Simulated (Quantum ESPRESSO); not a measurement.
The system is CsCdF3.

```
Cs Cd F
1.0
     4.48681    0.00000    0.00000
     0.00000    4.48681    0.00000
     0.00000    0.00000    4.48681
Cs Cd F
1 1 3
Cartesian
  0.0000 0.0000 0.0000
  2.2434 2.2434 2.2434
  2.2434 2.2434 0.0000
  2.2434 0.0000 2.2434
  0.0000 2.2434 2.2434
```

The cell is a database's computed one.

Base run:

```yaml
Program: Quantum ESPRESSO 7.5
Functional: LDA
Potentials_or_basis: GBRV 1.5 LDA
Cutoff: 612 eV
Density_cutoff: 4898 eV
k_mesh: 6 × 6 × 6
Occupations: fermi-dirac, width 0.05 eV
Spin: no spin polarisation
```

Its results: band gap on the k mesh 2.98 eV, indirect (least direct gap 4.14 eV); pressure -4.3 GPa.

Question: The run is repeated on the same cell with these changes: functional from LDA to PBEsol; potentials or basis from GBRV 1.5 LDA to GBRV 1.5 PBEsol. What comes out?

Answer: Band gap on the k mesh 3.13 eV, indirect (least direct gap 4.28 eV); pressure -0.8 GPa.

Caveats: some levels on the path didn't converge; spin-orbit coupling is left out, which moves the levels of the heavy elements.

Wall time of the runs with 5 atoms in the input: PBEsol band structure, 2.3 min; LDA band structure, 2.3 min. They ran on 2 MPI ranks of Intel Xeon Platinum 8259CL (Skylake/Cascade Lake). This isn't a like-for-like benchmark. The hosts were shared with other jobs, which can slow a run.
